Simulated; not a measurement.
## CdO across functionals

```
Cd O
1.0
     0.00000    2.34815    2.34815
     2.34815    0.00000    2.34815
     2.34815    2.34815    0.00000
Cd O
1 1
Cartesian
  0.0000 0.0000 0.0000
  2.3481 2.3481 2.3481
```

Atoms are numbered in the order listed.

Conventional cell: a = 4.696 Å, b = 4.696 Å, c = 4.696 Å, α = 90.00°, β = 90.00°, γ = 90.00°. Around Cd (atom 1) lie 6 O at 2.35 Å. O (atom 2) has 6 Cd at 2.35 Å as nearest neighbours.

The cell comes from COD entry 9006671, which wasn't checked; take it as a given geometry.

One fixed cell is solved with several functionals by full-potential LAPW, scalar-relativistically. A positive pressure means that the functional wants a larger cell.

Settings: a Γ-centred 11×11×11 k mesh, Fermi–Dirac smearing of 0.02 eV, basis error target 0.5 meV/atom, no spin polarisation.

Gaps under 0.4 eV may close at points that the mesh misses.

```tsv
setting	P (GPa)	gap over the k mesh and a high-symmetry path (eV)	lowest level at Γ above −25 eV, from the valence-band top or, without a gap, the Fermi level (eV)
PBE	6.34	none	-17.41
LDA	-5.86	none	-17.18
PBEsol	-0.54	none	-17.37
r²SCAN	0.85	0.12	-18.30
```

Run times: 4 timed runs behind this (inputs of 2 atoms) needed 9.8 to 17 s of wall time each, on one thread of AMD EPYC 7R43 (Zen 3), where recorded. Some hosts were shared with other jobs. The program was a development build.
